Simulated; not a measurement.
# BaS: a single-point run

Wanted: a converged single-point run for BaS, and a check of what comes out. The structure is shown as the input types it.

Program: an electronic-structure code. Level of theory: DFT, PBE, all-electron LAPW, Dirac equation with spin-orbit coupling. These are calculated values, not measurements.

**What is known from experiment.**

Barium sulfide (BaS), rock-salt phase: experimental values

The values concern crystalline BaS in the rock-salt structure (Fm-3m), the stable form at ambient pressure. All except the X-ray emission energy are compiled in reference works and serve as general benchmarks, not as fine tests.

The cubic cell edge is 6.3875 Å at 294.15 K [5]; other compiled values are 6.384 Å [3] and 6.39 Å [4]. Thermal expansion makes the room-temperature edge larger than that of a static lattice at zero kelvin, by roughly 0.01–0.02 Å, and zero-point motion adds a smaller expansion. The compiled density is 4.25 g/cm³ [14], slightly below the value of about 4.3 g/cm³ that the cell edge implies.

The standard enthalpy of formation from the elements is −460.2 kJ/mol at 298 K [7], also compiled as −460 kJ/mol [8] and −460.0 kJ/mol [9]. The standard entropy is 78.2 ± 1.3 J/(K mol) at 298 K [1], with the same central value in a second work [2]. The molar heat capacity Cp is 49.4 J/(K mol) at 298.15 K [12].

At 2 K, the indirect gap from the valence band at Γ to the conduction band at X is 3.806 eV, and the direct gaps are 3.941 eV at X and 5.229 eV at Γ [3]. These are optical energies, probably of excitonic structures, so the corresponding quasiparticle gaps should be somewhat larger. A band gap of 3.78 eV is also compiled [11]. The excitonic absorption edge, read at the point of maximum slope, lies at approximately 4 eV [10]. Exciton binding places such an edge below the corresponding quasiparticle gap, and zero-point motion is expected to lower it further relative to a static-lattice calculation.

For the infrared-active mode, one work gives TO and LO wavenumbers of 158 and 230 cm⁻¹ [6], another 150 and 246 cm⁻¹ from infrared reflection [3]. The LO–TO splitting is thus 72 or 96 cm⁻¹. The static dielectric constant from infrared reflection is 11.3 [3].

In soft X-ray emission at the S L2,3 edge, a feature at about 147.1 ± 0.1 eV is assigned to emission involving bands derived from Ba 5p, after alignment of the measured and calculated energy scales [15]. The sample was commercial 99.7% powder, pressed on carbon tape and handled without air exposure. This is an absolute emission energy, not a depth below the valence band maximum.

Three values call for caution. A doublet splitting of 0.17 eV at the absorption edge is ascribed to the Γ exciton [10], but the edge lies near the direct gap at X, far below that at Γ, so the label is doubtful. An old cohesive energy of 226 kcal/mol, relative to neutral atoms [16], exceeds the roughly 220 kcal/mol implied by the formation enthalpy and usual atomization data. The dielectric constant of 19.27 at 1 MHz [13] is an old value, well above the later 11.3, and is unsuitable as a benchmark.

Sources

[1] a printed reference work, on thermochemical data of barium and beryllium compounds
[2] a printed reference work, on standard thermodynamic properties of inorganic substances
[3] a printed reference work, on optical properties of alkaline earth chalcogenide phosphors
[4] a printed reference work, on common cubic crystal structures and lattice constants
[5] a printed reference work, on lattice parameters of rock-salt type crystals
[6] a printed reference work, on refractive indices and optical phonon modes of crystals
[7] a printed reference work, on standard thermochemical data of inorganic substances
[8] a printed reference work, on thermodynamic functions of common elements and compounds
[9] a printed reference work, on standard thermodynamic data of inorganic compounds
[10] a printed reference work, on vacuum ultraviolet spectra of alkaline-earth sulphides
[11] a printed reference work, on electroluminescence in alkaline earth sulphide phosphors
[12] a printed reference work, on standard thermochemical properties of inorganic substances
[13] a printed reference work, on properties of refractory silicides, sulfides and tellurides
[14] a printed reference work, on physical properties of inorganic compounds
[15] "Satellite-Dominated Sulfur L2,3 X-ray Emission of Alkaline Earth Metal Sulfides" (2023, doi:10.1021/acsomega.2c07228)
[16] a printed reference work, on cohesive energies of ionic crystals

The runs below aren't set against these values.

## (1) The starting structure

The structure is cubic, space group Fm-3m (No. 225). Conventional cell: a = 3.380 Å, b = 3.380 Å, c = 3.380 Å, α = 90.00°, β = 90.00°, γ = 90.00°. Ba (site symmetry m-3m) has 6 S at 1.69 Å in its first shell of neighbours. S (site symmetry m-3m) has 6 Ba at 1.69 Å in its first shell of neighbours.

Structure file:

```
Ba S
1.0
     0.00000    1.69006    1.69006
     1.69006    0.00000    1.69006
     1.69006    1.69006    0.00000
Ba S
1 1
Direct
  0.00000 0.00000 0.00000
  0.50000 0.50000 0.50000
```

## (2) The run

The input, input.yaml:

```yaml
crystal:
  lattice:
    - [0.0, 1.69005904, 1.69005904]
    - [1.69005904, 0.0, 1.69005904]
    - [1.69005904, 1.69005904, 0.0]
  atoms:
    - { symbol: Ba, position: [0.0, 0.0, 0.0] }
    - { symbol: S, position: [0.5, 0.5, 0.5] }
kpoints:
  mp_grid: { grid: [7, 7, 7] }
  band_path:
    path:
      - [0.0, 0.0, 0.0]
      - [0.5, 0.0, 0.5]
      - [0.625, 0.25, 0.625]
      - [0.375, 0.375, 0.75]
      - [0.0, 0.0, 0.0]
      - [0.5, 0.5, 0.5]
      - [0.5, 0.25, 0.75]
      - [0.5, 0.0, 0.5]
    npoints: 5
scf:
  occupations: { method: fermi_dirac, width: 0.01 }
  max_iter: 75
hamiltonian:
  xc: pbe
  pseudopotentials: { kind: all_electron, lapw: { basis_error: 0.00025 } }
output:
  forces: true
  stress: true
  eigenvalues: true
magnetization:
  noncollinear: true
  spin_orbit: true
```

Launch:

```console
$ dft run input.yaml --threads 1 --pin off --max-ram 2048MiB --backend cpu --events-out ev --progress --plain --runs-dir out
```

What happens when this is run?

This run ends as converged. It gives a pressure of 2614 GPa, which is large; a structure far from rest gives such values too, whatever the setting.

A unit slip has squeezed all distances to about half. The shortest distance in the input is 1.69 Å, between atoms 1 (Ba) and 2 (S).

What to do: remove the wrong conversion.

Of two timed runs behind this (inputs of 2 atoms), the shorter took 20 s of wall time and the longer 44 s, on one thread of AMD EPYC 9R45 (Zen 5). The hosts were shared, so the times are rough. The program was a development build.
